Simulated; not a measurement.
# Band structure of ZrSiTe

```xyz
6
Lattice="3.6974 0.0000 0.0000 0.0000 3.6974 0.0000 0.0000 0.0000 9.5080" Properties=species:S:1:pos:R:3 pbc="T T T"
Zr    1.8487    0.0000    6.8819
Zr    0.0000    1.8487    2.6261
Si    0.0000    0.0000    4.7540
Si    1.8487    1.8487    4.7540
Te    1.8487    0.0000    1.3302
Te    0.0000    1.8487    8.1778
```

Atoms are numbered in the order listed.

The cell is a measured one (Crystallography Open Database entry 2009556); the temperature and pressure of the measurement aren't taken into account, and nothing was relaxed.

Spin–orbit coupling is left out, though it moves levels of the heavy atoms by tenths of an eV or more.

Theory: DFT, PBE, all-electron LAPW, scalar-relativistic.

The runs use a Γ-centred 9×9×4 k mesh, Fermi–Dirac smearing of 0.08 eV, basis error target 1 meV/atom, no spin polarisation.

Points in fractions of the reciprocal vectors of this cell: Γ (0, 0, 0), X (0, 0.5, 0), M (0.5, 0.5, 0), Z (0, 0, 0.5), R (0, 0.5, 0.5), A (0.5, 0.5, 0.5). The path joins them by straight lines in the order Γ–X–M–Γ–Z–R–A–Z–X; legs that retrace an earlier one aren't tabulated. Energies are in eV from the Fermi level.

Task: Metal or insulator at this level of theory?

Result: No gap opens: metallic or semimetallic.

Task: Tabulate bands 61 to 67, counted from the lowest band of the run, along the path.

Result: 
```tsv
k (1/Å)	point	band 61	band 62	band 63	band 64	band 65	band 66	band 67
0.00	Γ	-1.43	-1.03	-1.00	-1.00	1.04	1.18	1.84
0.21		-1.51	-1.11	-1.08	-0.73	1.28	1.42	1.62
0.42		-1.34	-1.23	-1.16	-0.60	0.93	1.06	1.68
0.64		-1.50	-1.25	-1.16	-0.61	0.51	0.71	2.21
0.85	X	-1.86	-1.86	-0.36	-0.36	0.04	0.04	2.74
1.06		-1.91	-1.91	-1.48	-1.48	0.86	0.86	2.45
1.27		-2.26	-2.26	-1.78	-1.78	1.52	1.52	2.39
1.49		-2.63	-2.63	-1.67	-1.67	2.07	2.07	2.70
1.70	M	-2.80	-2.80	-1.61	-1.61	2.19	2.19	3.11
2.00		-2.79	-2.39	-1.62	-1.55	1.82	1.86	2.25
2.30		-2.31	-1.35	-0.88	-0.77	0.77	1.01	1.33
2.60		-1.73	-1.04	-0.70	-0.44	0.81	0.97	1.98
2.90	Γ	-1.43	-1.03	-1.00	-1.00	1.04	1.18	1.84
2.98		-1.50	-1.11	-0.93	-0.93	1.06	1.13	1.84
3.07		-1.63	-1.36	-0.80	-0.80	1.06	1.09	1.84
3.15		-1.73	-1.73	-0.69	-0.69	1.08	1.13	1.64
3.23	Z	-1.77	-1.77	-0.65	-0.65	1.14	1.15	1.47
3.44		-1.77	-1.32	-0.86	-0.62	0.86	1.30	1.39
3.66		-1.69	-1.26	-1.01	-0.29	0.15	0.94	1.93
3.87		-1.40	-1.14	-0.56	-0.48	0.13	0.56	2.03
4.08	R	-1.06	-1.06	-0.28	-0.28	0.03	0.03	2.40
4.29		-1.57	-1.57	-1.02	-1.02	0.50	0.50	2.39
4.51		-2.27	-2.27	-1.55	-1.55	0.86	0.86	2.78
4.72		-2.39	-2.39	-1.73	-1.73	1.11	1.11	2.83
4.93	A	-2.48	-2.48	-1.62	-1.62	0.97	0.97	3.25
5.23		-2.73	-2.18	-1.87	-1.55	1.09	1.33	2.47
5.53		-1.85	-1.49	-1.38	-0.98	1.30	1.34	1.58
5.83		-1.64	-1.30	-1.00	-0.04	0.65	1.16	1.69
6.13	Z	-1.77	-1.77	-0.65	-0.65	1.14	1.15	1.47
6.36		-1.74	-1.35	-0.88	-0.62	0.92	1.30	1.43
6.59		-1.43	-1.30	-1.15	-0.43	0.60	0.93	1.98
6.82		-1.63	-1.24	-1.02	-0.60	0.52	0.64	2.26
7.04	X	-1.86	-1.86	-0.36	-0.36	0.04	0.04	2.74
```

Time and hardware: the run behind this (6 atoms in its input) took 46 s of wall time on 2 threads (processor not recorded). The program was a development build.
